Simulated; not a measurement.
# Ga: one input, then a changed one

Structure: COD 9011089, as refined from experiment and not relaxed.

First run: DFT, r2SCAN, PAW with the program's default frozen-core files, scalar-relativistic.

Command: `dft run input.yaml --threads 1 --pin off --max-ram 2048MiB --backend cpu --events-out ev --progress --plain --runs-dir out` The run took 66 s on 1 thread of Arm Neoverse V1, on a shared host, peak memory 0.71 GiB.

```yaml
crystal:
  lattice:
    - [1.383, -4.0265, 0.0]
    - [1.383, 4.0265, 0.0]
    - [-0.11745, 0.0, 3.32993]
  atoms:
    - { symbol: Ga, position: [0.869, 0.131, 0.25] }
    - { symbol: Ga, position: [0.131, 0.869, 0.75] }
kpoints:
  mp_grid: { grid: [14, 14, 11] }
  band_path:
    path:
      - [0.0, 0.0, 0.0]
      - [-0.5, 0.5, 0.0]
      - [-0.5, 0.5, 0.5]
      - [0.0, 0.0, 0.5]
      - [0.0, 0.0, 0.0]
      - [-0.5, 0.0, 0.5]
      - [0.0, 0.0, 0.0]
      - [-0.5, 0.0, 0.0]
    npoints: 5
scf:
  occupations: { method: fermi_dirac, width: 0.05 }
hamiltonian:
  xc: r2scan
  pseudopotentials: { kind: paw }
output:
  forces: true
  stress: true
  eigenvalues: true
  efg: { contact_densities: true }
  write_density: true
  write_potential: true
  elf: true
  volumetric_format: npy
```

Result: converged; pressure -1.31 GPa; largest force 0.204 eV/Å; no gap on the k mesh; 7 SCF iterations.

The input is then changed:

```diff
@@ -30,7 +30,6 @@
   eigenvalues: true
   efg: { contact_densities: true }
-  write_density: true
-  write_potential: true
-  elf: true
-  volumetric_format: npy
+basis:
+  ecutwfc: "200 eV"
+  ecutrho_ratio: 4
```

Task: Predict the outcome of the changed run.

Result: It converged; energy at zero smearing +8521.5 meV/atom from the first run; pressure -2.31 GPa; largest force 0.612 eV/Å; no gap on the k mesh; 8 SCF iterations.

The results part of its log:

```
SCF 1 converged in 8 iterations: F = -7563.323467 eV  dr2 = 7.56e-8
  greatest PAW one-centre occupation: 0.997 electrons in one spin orbital (limit 2), on the Ga atom at site 1 (counted from 0), in its partial waves of l = 2
NSCF: frozen V_eff on 36 k-points
SCF converged after 8 iterations
Free energy (F): -7563.323467 eV
Harris-Foulkes:  -7563.323467 eV  (|F-HF|=2.01e-8)
Internal energy: -7563.318746 eV  (E = F + TS)
E sigma→0 (E₀):  -7563.321107 eV
Entropy (-TS):   -0.004720 eV (-2.360 meV/atom)
Fermi energy:    9.654141 eV
--- Per-component energies (eV) ---
  E_band       = -170.409067
  E_kinetic    = 247.348154
  E_local      = -3603.138743  (includes V_loc(G=0)·N_el)
  E_nonlocal   = 937.289376
  E_hartree    = 1699.775211
  E_xc         = -126.021004
  E_vxc        = -120.308226  (∫ρ·V_xc dr)
  E_paw        = -4086.974511  (= ΣΔE_a)
  E_vpaw       = -1037.387367  (= ΣTr[D̂ρ^β])
  E_aug_tail   = -0.093746  (compensation charges beyond the density's cutoff)
  E_vtau       = 6.335611  (kinetic-family band-sum trace: ∫τ·v_τ [+ j·A + Jᵃ·Aᵃ] dr)
  E_ewald      = -2630.197344
  E_core_change = -1.306140  (= ΣΔE_core)
  E_smearing   = -0.004720  (= −TS)
  E_closure    = -0.000000  (closes the sum)
  Σ components = -7563.323467   (vs F -7563.323467, Δ=0.00e0)
--- Forces (eV/Å), atoms counted from 1 ---
  atom   1  Ga     0.00000000     0.61165710     0.00000000
  atom   2  Ga     0.00000000    -0.61165710     0.00000000
  max |Σ_I F_I| component: 0.00e0 eV/Å
--- Stress (GPa, compression-positive) ---
       -2.204014       0.000000      -1.375042
        0.000000      -2.418768       0.000000
       -1.375042       0.000000      -2.302453
  P = ⅓ Tr σ = -2.3084 GPa (-23.084 kbar)
--- PAW observables at the nuclei: V_zz in 10²¹ V/m², potentials from the cell's mean, atoms counted from 1 ---
  atom   1  Ga V_zz =    +3.242472   η = 0.4849   by run symmetry: allowed
            electrostatic potential = -4117.836390 V   contact ρ = 187297.619488 e/Å³
  atom   2  Ga V_zz =    +3.242472   η = 0.4849   by run symmetry: allowed
            electrostatic potential = -4117.836390 V   contact ρ = 187297.619488 e/Å³
--- Band table (eV; the first three rows and the last of 582) ---
  k-point 0: bands = ["-10.2376", "-10.2197", "-10.0707", "-9.9627", "-9.9618", "-9.7580", "-9.7278", "-9.6570", "-9.5966", "-9.4522", "-2.0732", "7.4304", "7.8739", "11.3680", "15.8459", "19.9085", "20.3455"]
  k-point 1: bands = ["-10.3817", "-10.3215", "-10.2333", "-10.0724", "-9.9865", "-9.8497", "-9.8406", "-9.5900", "-9.5836", "-9.5527", "-1.9563", "7.5680", "7.6691", "10.6678", "17.0974", "19.4118", "19.6253"]
  k-point 2: bands = ["-10.2772", "-10.2381", "-10.1213", "-10.0434", "-9.9536", "-9.8656", "-9.8152", "-9.6484", "-9.6481", "-9.5407", "-1.6029", "6.7641", "7.9793", "10.0404", "17.6101", "17.6902", "19.6155"]
  k-point 581: bands = ["-10.4237", "-10.3467", "-10.3109", "-10.2644", "-10.1938", "-10.1662", "-10.0421", "-10.0383", "-9.8180", "-9.7390", "2.8751", "3.2123", "5.2086", "5.5447", "20.5099", "21.6228", "21.9572"]
```
